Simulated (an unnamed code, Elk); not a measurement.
**How settings move the results for Tc**

```
Tc
1.0
     0.00000    1.95000    1.95000
     1.95000    0.00000    1.95000
     1.95000    1.95000    0.00000
Tc
1
Direct
  0.00000 0.00000 0.00000
```

The geometry is COD entry 1534910, unchecked; take it as a test cell.

Sphere radii of the base run: Tc 2.40 bohr.

Computed with Elk 11.2.3 with local patches, DFT, PBE, all-electron APW+lo, Dirac cores, scalar-relativistic bands.

The runs use a Γ-centred 13×13×13 k mesh, Fermi–Dirac smearing of 0.0544 eV, R·Kmax = 8 on the mean sphere radius, lmax = 10, no spin polarisation; the unnamed code's LAPW agrees with Elk's plain run of this crystal in finding no gap (where the two part, Elk's levels and gaps are left out). One setting is then changed at a time.

```csv
k mesh,free energy less the base's (meV/atom),Tc 1s below the Fermi level (eV),charge in the sphere of Tc (e),loops,basis size at Γ
13×13×13 (base),0.0,20852.05,41.156,17,77
3×3×3,771,20852.43,41.133,18,77
6×6×6,?,20851.99,41.161,16,77
10×10×10,?,20852.02,41.153,17,77
18×18×18,-7.3,20852.05,41.156,17,77
```

**Question.** What belongs in the row "6×6×6", column "free energy less the base's (meV/atom)"?

**Answer.** -49.4.

**Question.** What belongs in the row "10×10×10", column "free energy less the base's (meV/atom)"?

**Answer.** 3.9.

Wall-clock: unnamed code, 24 s, on one thread of Arm Neoverse N1 or Arm Neoverse V1 (where recorded). Some hosts were shared with other jobs. The unnamed code was a development build.
